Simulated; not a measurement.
## AlGa3N4: ⁶⁹Ga nuclear quadrupole resonance

Cell: a Materials Project structure (computed, not necessarily an observed phase).

Space group P-43m (No. 215); a = 4.4717 Å.

| site | Wyckoff | site symmetry | x | y | z |
| --- | --- | --- | --- | --- | --- |
| Al | 1a | -43m | 0.0000 | 0.0000 | 0.0000 |
| Ga | 3c | -42.m | 0.5000 | 0.5000 | 0.0000 |
| N | 4e | .3m | 0.7557 | 0.7557 | 0.2443 |

One atom of each set is listed.

All values are calculated (DFT, PBE, plane waves and PAW (field gradients read without the response of the frozen cores, which leaves them typically 4 to 6 % off), scalar-relativistic, 420 eV cutoff, Γ-centred 6×6×6 k-points, Fermi–Dirac smearing 0.02 eV), not measured.

⁶⁹Ga: I = 3/2, Q = 171.0 mb (year-2017 value). Static lattice, zero field.

Problem. At which frequencies do the ⁶⁹Ga NQR lines lie?

Solution. For I = 3/2 there is one line, ν = (|C_Q|/2)(1 + η²/3)^½.

| site | atoms | V_zz (10²¹ V/m²) | C_Q (MHz) | η | line frequencies (MHz) |
| --- | --- | --- | --- | --- | --- |
| Ga | 3 | 1.04 | 4.28 | 0.00 | 2.14 |

Problem. And for ⁷¹Ga (I = 3/2, Q = 107.0 mb) on Ga?

Solution. C_Q scales with Q to 2.68 MHz, with lines at 1.34 MHz.

An axis of threefold or higher order runs through Ga, so V_zz lies along it and η is zero.

At this cell the principal stresses reach 5 GPa in size with PBE, which can matter for small gradients.

The run behind this (8 atoms in its input) took 5.3 s of wall time on one thread of Intel Xeon Platinum 8375C (Ice Lake), with a peak memory of 0.41 GiB. Command: `dft run input.yaml --threads 1 --pin off --max-ram 3072MiB --backend cpu --events-out ev --progress --plain --runs-dir out`. The host was shared with other jobs. The program was a development build.
